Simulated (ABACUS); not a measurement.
Set up this calculation in ABACUS 3.10.1, as the native input.

```yaml
Task: single point
Functional: PBE
Potentials_or_basis: PseudoDojo NC SR 0.4.1 PBE standard
Cutoff: 1184 eV
Density_cutoff: 4735 eV
Basis: plane waves
k_mesh: 9 × 9 × 2
Occupations: fermi-dirac, width 0.05 eV
Spin: no spin polarisation
Radial_cutoff_of_the_potentials_pseudo_rcut: 10 bohr
SCF_threshold_on_the_density: 1e-08
Max_SCF_steps: 100
Eigensolver: dav
Mixing: broyden
Mixing_share: 0.7
Symmetry_key: 1
```

Crystal: MoSe2.

```xyz
6
Lattice="3.2880 0.0000 0.0000 -1.6440 2.8475 0.0000 0.0000 0.0000 12.9000" Properties=species:S:1:pos:R:3 pbc="T T T"
Mo    1.6422    0.9353    9.6935
Mo    0.0170    1.9266    3.2652
Se    1.6152    0.9440    4.8385
Se    0.0325    1.8818   11.2909
Se    1.6262    0.9181    1.6290
Se    0.0378    1.8856    8.0591
```

The cell isn't the ideal one: atoms moved at random, drawn with an rms of 0.05 Å.

These files were run (other wordings do the same):

INPUT

```
INPUT_PARAMETERS
suffix              MoSe2
calculation         scf
basis_type          pw
pseudo_dir          ./
symmetry            1
dft_functional      pbe
ecutwfc             87
pseudo_rcut         10
nspin               1
nbands              56
ks_solver           dav
smearing_method     fd
smearing_sigma      0.00367493
scf_thr             1e-08
scf_nmax            100
mixing_type         broyden
mixing_beta         0.7
cal_force           1
cal_stress          1
kpar                4
```

STRU

```
ATOMIC_SPECIES
Mo 95.9500 Mo.upf
Se 78.9710 Se.upf

LATTICE_CONSTANT
1.8897261246

LATTICE_VECTORS
3.2880000000 0.0000000000 0.0000000000
-1.6440000000 2.8474915276 0.0000000000
0.0000000000 0.0000000000 12.9000000000

ATOMIC_POSITIONS
Direct

Mo
0.0
2
0.6636910000 0.3284610000 0.7514360000 1 1 1
0.3434680000 0.6765830000 0.2531170000 1 1 1

Se
0.0
4
0.6570150000 0.3315330000 0.3750780000 1 1 1
0.3403160000 0.6608720000 0.8752650000 1 1 1
0.6558090000 0.3224240000 0.1262770000 1 1 1
0.3425750000 0.6621820000 0.6247360000 1 1 1
```

KPT

```
K_POINTS
0
Gamma
9 9 2 0 0 0
```

Potentials or basis: PseudoDojo NC SR 0.4.1 PBE standard, plane waves.

The run is started by

```console
$ OMP_NUM_THREADS=1 mpirun -np 4 abacus > log
```

It gave:

```
Pressure               : 8.6 GPa
Largest force          : 1.903 eV/Å
Band gap on the k mesh : 0.84 eV, indirect (least direct gap 1.35 eV)
```

Caveat: an odd mesh through Γ misses points on the zone boundary, where band edges often lie; the cell's inner coordinates are idealised or old, which leaves forces on the atoms.

Run time: 5 min on 4 MPI ranks on Intel(R) Xeon(R) Platinum 8488C (Sapphire Rapids), with other jobs on the host, peak memory 1.9 GiB a rank.
